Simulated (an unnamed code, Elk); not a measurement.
**Where the states of I lie**

```cif
data_structure
_symmetry_space_group_name_H-M 'P 1'
_symmetry_Int_Tables_number 1
_cell_length_a 4.5698
_cell_length_b 4.4825
_cell_length_c 3.2252
_cell_angle_alpha 70.584
_cell_angle_beta 67.686
_cell_angle_gamma 41.731
_cell_volume 40.55
loop_
_atom_site_label
_atom_site_type_symbol
_atom_site_fract_x
_atom_site_fract_y
_atom_site_fract_z
_atom_site_occupancy
I1 I 0.00000 0.00000 0.00000 1
```

The runs use the primitive cell with vectors (0.000, 2.366, 3.910), (2.192, 0.000, 3.910), (2.192, 2.366, 0.000) Å, to which the k mesh refers.

The cell is the one relaxed in the Materials Project (mp-1180981), not relaxed further here; entries there can be hypothetical.

No spin–orbit coupling, which matters for the heavy atoms here.

Theory: DFT, PBE, all-electron APW+lo, Dirac cores, scalar-relativistic bands (Elk 11.2.3 with local patches).

The runs use a Γ-centred 11×11×11 k mesh, Fermi–Dirac smearing of 0.0544 eV, R·Kmax = 8 on the mean sphere radius, lmax = 10, no spin polarisation; the unnamed code's LAPW agrees with Elk's plain run of this crystal in finding no gap (where the two part, Elk's levels and gaps are left out).

(1) Which of the resolved shells contributes most within 0.3 eV of the Fermi level?

(2) Tabulate the density of states.

Answers

(1) I p, with 71 % of all states there; I s follows with 2 %.

(2) States per eV and cell, averaged over 0.4 eV, from -5.5 to 5.9 eV, with energies (bin centres) from the Fermi level; empty bins are left out. The partial columns, the largest 4 alone, are parts inside the muffin-tin spheres by angular momentum, or the part between the spheres (interstitial), summed over atoms of an element.
```json
{"E (eV)": "-5.4", "total": "0.04", "I p": "0.02", "interstitial": "0.02", "I d": "0.00", "I s": "0.00"}
{"E (eV)": "-5.0", "total": "0.38", "I p": "0.21", "interstitial": "0.17", "I d": "0.00", "I s": "0.00"}
{"E (eV)": "-4.7", "total": "0.72", "I p": "0.40", "interstitial": "0.30", "I d": "0.00", "I s": "0.01"}
{"E (eV)": "-4.3", "total": "0.97", "I p": "0.56", "interstitial": "0.39", "I d": "0.00", "I s": "0.01"}
{"E (eV)": "-3.9", "total": "0.88", "I p": "0.50", "interstitial": "0.36", "I d": "0.01", "I s": "0.01"}
{"E (eV)": "-3.5", "total": "0.95", "I p": "0.54", "interstitial": "0.39", "I d": "0.01", "I s": "0.02"}
{"E (eV)": "-3.1", "total": "0.96", "I p": "0.55", "interstitial": "0.38", "I d": "0.01", "I s": "0.02"}
{"E (eV)": "-2.7", "total": "0.91", "I p": "0.53", "interstitial": "0.35", "I d": "0.01", "I s": "0.02"}
{"E (eV)": "-2.3", "total": "1.13", "I p": "0.67", "interstitial": "0.43", "I d": "0.01", "I s": "0.01"}
{"E (eV)": "-2.0", "total": "1.43", "I p": "0.89", "interstitial": "0.52", "I d": "0.01", "I s": "0.01"}
{"E (eV)": "-1.6", "total": "1.47", "I p": "0.94", "interstitial": "0.51", "I d": "0.01", "I s": "0.01"}
{"E (eV)": "-1.2", "total": "1.22", "I p": "0.80", "interstitial": "0.40", "I d": "0.01", "I s": "0.01"}
{"E (eV)": "-0.8", "total": "1.11", "I p": "0.75", "interstitial": "0.34", "I d": "0.01", "I s": "0.01"}
{"E (eV)": "-0.4", "total": "0.61", "I p": "0.42", "interstitial": "0.17", "I d": "0.01", "I s": "0.01"}
{"E (eV)": "0.0", "total": "0.57", "I p": "0.40", "interstitial": "0.15", "I d": "0.01", "I s": "0.01"}
{"E (eV)": "0.4", "total": "0.67", "I p": "0.49", "interstitial": "0.16", "I d": "0.01", "I s": "0.01"}
{"E (eV)": "0.7", "total": "0.76", "I p": "0.57", "interstitial": "0.17", "I d": "0.01", "I s": "0.01"}
{"E (eV)": "1.1", "total": "0.57", "I p": "0.44", "interstitial": "0.11", "I d": "0.00", "I s": "0.00"}
{"E (eV)": "1.5", "total": "0.22", "I p": "0.17", "interstitial": "0.04", "I d": "0.00", "I s": "0.00"}
{"E (eV)": "1.9", "total": "0.01", "I p": "0.01", "interstitial": "0.00", "I d": "0.00", "I s": "0.00"}
{"E (eV)": "3.8", "total": "0.00", "I p": "0.00", "interstitial": "0.00", "I d": "0.00", "I s": "0.00"}
{"E (eV)": "4.2", "total": "0.08", "I p": "0.00", "interstitial": "0.06", "I d": "0.02", "I s": "0.00"}
{"E (eV)": "4.6", "total": "0.18", "I p": "0.00", "interstitial": "0.14", "I d": "0.03", "I s": "0.00"}
{"E (eV)": "5.0", "total": "0.38", "I p": "0.01", "interstitial": "0.30", "I d": "0.06", "I s": "0.01"}
{"E (eV)": "5.4", "total": "0.77", "I p": "0.02", "interstitial": "0.61", "I d": "0.12", "I s": "0.02"}
{"E (eV)": "5.8", "total": "1.19", "I p": "0.05", "interstitial": "0.93", "I d": "0.18", "I s": "0.02"}
```

Wall-clock: unnamed code, 42 s on one thread of Arm Neoverse V1. Time covers all that its run computed (some hosts were shared, so rough). The unnamed code was a development build.
